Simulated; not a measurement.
# LaSb (Fm-3m): further runs, part 2 of 2

## (5) Density of states, PBEsol+U

File input.yaml:

```yaml
crystal:
  lattice:
    - [0.0, 3.245, 3.245]
    - [3.245, 0.0, 3.245]
    - [3.245, 3.245, 0.0]
  atoms:
    - { symbol: La, position: [0.0, 0.0, 0.0] }
    - { symbol: Sb, position: [0.5, 0.5, 0.5] }
kpoints:
  mp_grid: { grid: [7, 7, 7] }
scf:
  occupations: { method: fermi_dirac, width: 0.05 }
hamiltonian:
  xc: pbesol
  pseudopotentials: { kind: all_electron, lapw: { basis_error: 0.001 } }
  hubbard:
    sites: [{ species: La, l: f, u_eff: 2 }]
    double_counting: fll
    projectors: ortho-atomic
output:
  forces: true
  stress: true
  eigenvalues: true
  dos: { projected: false, de: 0.2, e_range: [-20, 10] }
  hubbard: {}
```

Potentials or basis: all-electron LAPW, scalar-relativistic.

Command:

```sh
$ dft run input.yaml --threads 2 --pin off --max-ram 6144MiB --backend cpu --events-out ev --progress --plain --runs-dir out
```

What it wrote:

```text
Warning: RAYON_NUM_THREADS=2 ignored (pool sized by the plan → 2); use --threads N
La: projections on atomic orbitals take those of the free atom 1s2 2s2 2p6 3s2 3p6 3d10 4s2 4p6 4d10 4f0 5s2 5p6 5d1 6s2, of charge +0.00 (hamiltonian.pseudopotentials.projection_atoms)
Sb: projections on atomic orbitals take those of the free atom 1s2 2s2 2p6 3s2 3p6 3d10 4s2 4p6 4d10 5s2 5p3, of charge +0.00 (hamiltonian.pseudopotentials.projection_atoms)
LAPW: plane waves up to 6.534 Å⁻¹, error target 1.0e-3 eV per atom; small_component_spin mean_spin; Sb in spheres of 1.653 Å, 23 of its electrons in bands, Dirac shells []; La in spheres of 1.592 Å, 29 of its electrons in bands, Dirac shells [] (how accurate: hamiltonian.pseudopotentials.lapw.basis_error, Limitations)
Engine: dft, aarch64-unknown-linux-gnu
Pseudopotentials: kind: all_electron
Pseudopotential: La, LAPW, valence charge 29, lapw/all_electron/scalar/gaussian/La, Koelling and Harmon's equation, gaussian nucleus
Pseudopotential: Sb, LAPW, valence charge 23, lapw/all_electron/scalar/gaussian/Sb, Koelling and Harmon's equation, gaussian nucleus
Functional definition: PBEsol
  exchange = pbesol_x
  correlation = pbesol_c
Crystal: 2 atoms, lattice volume = 68.340 Å³
Basis set: ecut = 162.67750669975632 eV, 331 PW (Γ), exchange–correlation at level 2
[... 42 lines left out ...]
  atom   2  Sb     0.00000000    -0.00000000    -0.00000000
  max |Σ_I F_I| component: 1.61e-30 eV/Å
--- Stress (GPa, compression-positive) ---
       -0.789232       0.000000       0.000000
        0.000000      -0.789232      -0.000000
        0.000000      -0.000000      -0.789232
  P = ⅓ Tr σ = -0.7892 GPa (-7.892 kbar)
--- Band table (eV; the first three rows and the last of 20) ---
  k-point 0: bands = ["-246.9807", "-180.6578", "-180.6578", "-180.6578", "-130.2993", "-84.7932", "-84.7932", "-84.7932", "-84.7734", "-84.7734", "-83.3243", "-83.3243", "-83.3243", "-20.3086", "-15.2683", "-15.2683", "-15.2393", "-15.2393", "-15.2393", "-3.8797", "-3.8797", "-3.8797", "3.3548", "12.7297", "12.7297", "12.7297", "13.5466", "13.5466", "13.5466", "14.2581", "14.2581", "15.0214"]
  k-point 1: bands = ["-246.9807", "-180.6578", "-180.6578", "-180.6578", "-130.2992", "-84.7932", "-84.7932", "-84.7932", "-84.7734", "-84.7734", "-83.3243", "-83.3243", "-83.3243", "-20.3052", "-15.2686", "-15.2686", "-15.2392", "-15.2390", "-15.2390", "-3.9475", "-3.8806", "-3.8806", "3.5704", "11.6218", "12.0085", "12.0085", "13.8011", "13.8248", "13.8248", "14.8643", "14.8643", "15.1517"]
  k-point 2: bands = ["-246.9807", "-180.6578", "-180.6578", "-180.6578", "-130.2991", "-84.7932", "-84.7932", "-84.7932", "-84.7734", "-84.7734", "-83.3243", "-83.3243", "-83.3243", "-20.2975", "-15.2694", "-15.2694", "-15.2390", "-15.2383", "-15.2383", "-4.0924", "-3.8827", "-3.8827", "4.0991", "10.1620", "11.1775", "11.1775", "14.0958", "14.4333", "14.4333", "15.2178", "15.2178", "15.3020"]
  k-point 19: bands = ["-246.9807", "-180.6578", "-180.6578", "-180.6578", "-130.2992", "-84.7932", "-84.7932", "-84.7932", "-84.7734", "-84.7734", "-83.3244", "-83.3244", "-83.3243", "-20.2878", "-15.2688", "-15.2627", "-15.2386", "-15.2378", "-15.2364", "-4.0630", "-4.0607", "-3.9590", "4.2523", "10.3636", "10.8718", "11.0618", "14.0815", "14.6991", "15.1921", "15.2119", "15.2621", "15.3331"]
Occupation matrices written to <dir>
--- Occupation matrices: 1 shell (run DFT+U table (ortho-atomic); ε = 3.17e-4) ---
  La0 f_4F: site group Oh (m-3m)
  La0 f_4F -      Tr n = 0.0540  λ = 0.001 0.005 0.005 0.005 0.012 0.012 0.012  [xyz 1.00 (A2u 1.00) A2u(1.00) | 3× z(x2-y2) 0.33 (T2u 1.00) T2u(1.00) | 3× z3 0.33 (T1u 1.00) T1u(1.00)]
  Tr n, λ and their labels are of the run-group-symmetrised matrices; stabiliser: 96 of 96 elements of G0×{1,Θ} (closed), max defect 5.3e-17 at τ = 6.7e-5
```

dos.tsv:

```text
# E-E_F[eV]	g_bin_mean(E)[states/eV]	N(E)
# format = dft-dos/2
# fermi_ev = 12.333461
# fermi_mp_grid = 7 7 7
# fermi_mp_shift = 0 0 0
# tetrahedron_fermi_ev = 12.384903
# g_bin_mean(E): the states in a bin one row spacing wide, centred on E, divided by that spacing. States that the method places at a single energy (under output.dos.method: tetrahedron, those of a tetrahedron whose four corners have one energy) are counted whole in the row whose bin holds that energy (on the edge of two bins, in the lower row). The sum of g_bin_mean over a run of rows, times the row spacing, is the number of states from half a spacing under the first of them to half a spacing over the last (a plain sum, not the trapezoid rule).
-20.000000	0.000000e0	3.800000e1
-19.800000	0.000000e0	3.800000e1
-19.600000	0.000000e0	3.800000e1
-19.400000	0.000000e0	3.800000e1
-19.200000	0.000000e0	3.800000e1
-19.000000	0.000000e0	3.800000e1
[... 143 lines left out ...]
9.800000	0.000000e0	6.400000e1
10.000000	0.000000e0	6.400000e1
```

It took 4.7 s on 2 threads of Arm Neoverse V1, shared host; peak memory 0.31 GiB.

Results:

```
Free energy            : -407313.5956 eV
Pressure               : -0.8 GPa
Band gap on the k mesh : none (metal or under the smearing width)
```

States per cell in windows of 0.5 eV (zero at the Fermi level; states under -8 eV left out):
| from (eV) | total |
| --- | --- |
| -8.0 | 0.64 |
| -7.5 | 0.00 |
| -7.0 | 0.00 |
| -6.5 | 0.00 |
| -6.0 | 0.00 |
| -5.5 | 0.00 |
| -5.0 | 0.00 |
| -4.5 | 0.00 |
| -4.0 | 0.00 |
| -3.5 | 0.05 |
| -3.0 | 0.54 |
| -2.5 | 0.91 |
| -2.0 | 0.78 |
| -1.5 | 2.50 |
| -1.0 | 0.95 |
| -0.5 | 0.26 |
| 0.0 | 0.11 |
| 0.5 | 0.28 |
| 1.0 | 0.59 |
| 1.5 | 0.97 |
| 2.0 | 1.31 |
| 2.5 | 6.93 |
| 3.0 | 1.82 |
| 3.5 | 0.00 |
| 4.0 | 0.00 |
| 4.5 | 0.00 |
| 5.0 | 0.00 |
| 5.5 | 0.00 |
| 6.0 | 0.00 |
| 6.5 | 0.00 |
| 7.0 | 0.00 |
| 7.5 | 0.00 |

Caveat: U is the effective U less J, on atomic orbitals that reach past the spheres; U without spin polarisation on a metal has little footing; the U is typed as a test and isn't derived for this compound.

## (6) The runs side by side

```tsv
task	level	potentials or basis	U	cutoff (eV)	basis error allowed	gap on the mesh (eV)	pressure (GPa)
band structure	PBEsol	all-electron PAW datasets made for the crystal	-	260	-	-	-0.9
band structure	PBEsol	all-electron LAPW, inner shells corrected to Dirac's equation	-	163	0.001 eV/atom	-	-0.9
density of states	PBEsol	all-electron LAPW, scalar-relativistic	-	163	0.001 eV/atom	none	-0.9
density of states	PBEsol+U	all-electron LAPW, scalar-relativistic	La f U = 2 eV	163	0.001 eV/atom	none	-0.8
```

Alike in all rows: no spin polarisation; cell as given; k mesh 7 × 7 × 7; smearing fermi-dirac 0.05 eV.

Caveats: spin-orbit coupling is left out, which moves the levels of the heavy elements (some runs); U is the effective U less J, on atomic orbitals that reach past the spheres (some runs); U without spin polarisation on a metal has little footing (some runs); the U is typed as a test and isn't derived for this compound (some runs).

Compare energies only between runs with the same functional and basis.
